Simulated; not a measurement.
Tl₂S — S-33 nuclear quadrupole resonance

Cell: an entry of the Crystallography Open Database (COD; perhaps a calculated or model structure).

```
Tl S
1.0
     4.05000    0.00000    0.00000
    -2.02500    3.50740    0.00000
     0.00000    0.00000    6.06333
Tl S
2 1
Direct
  0.33333 0.66667 0.72580
  0.66667 0.33333 0.27420
  0.00000 0.00000 0.00000
```

Sites (sets of like atoms) are named by element and the number of their first atom in this list.

Level of theory: DFT, r2SCAN, plane waves and PAW, scalar-relativistic, 500 eV cutoff, Γ-centred 9×9×6 k-points, Fermi–Dirac smearing 0.05 eV.

S-33: I = 3/2, Q = -69.40 mb (year-2017 value). Static lattice, zero field.

Task: Predict the zero-field S-33 lines of each site.

Result: For I = 3/2 there is one line, ν = (|C_Q|/2)(1 + η²/3)^½.

```csv
site,atoms,V_zz (10²¹ V/m²),C_Q (MHz),η,line frequencies (MHz)
S,3,-1.13,1.90,0.00,0.949
```

An axis of threefold or higher order runs through S, so V_zz lies along it and η is zero.

The values hang on the deposited positions: relaxing the atoms moves V_zz on S from -1.13 to -0.75. With no gap above 0.1 eV, as in a metal, the gradients converge slowly in k; expect changes of a tenth or more on a denser mesh. Without spin–orbit coupling the gradients at and beside Tl can be off by some per cent, at some sites by more.

The run took 21 s of wall time (21 s of CPU time) and 0.59 GiB at its peak, on 1 thread of Arm Neoverse V1 (aarch64; 8 cores open to the job, memory cap 3.0 GiB, no GPU), a shared host with a load of 0.3 a core.
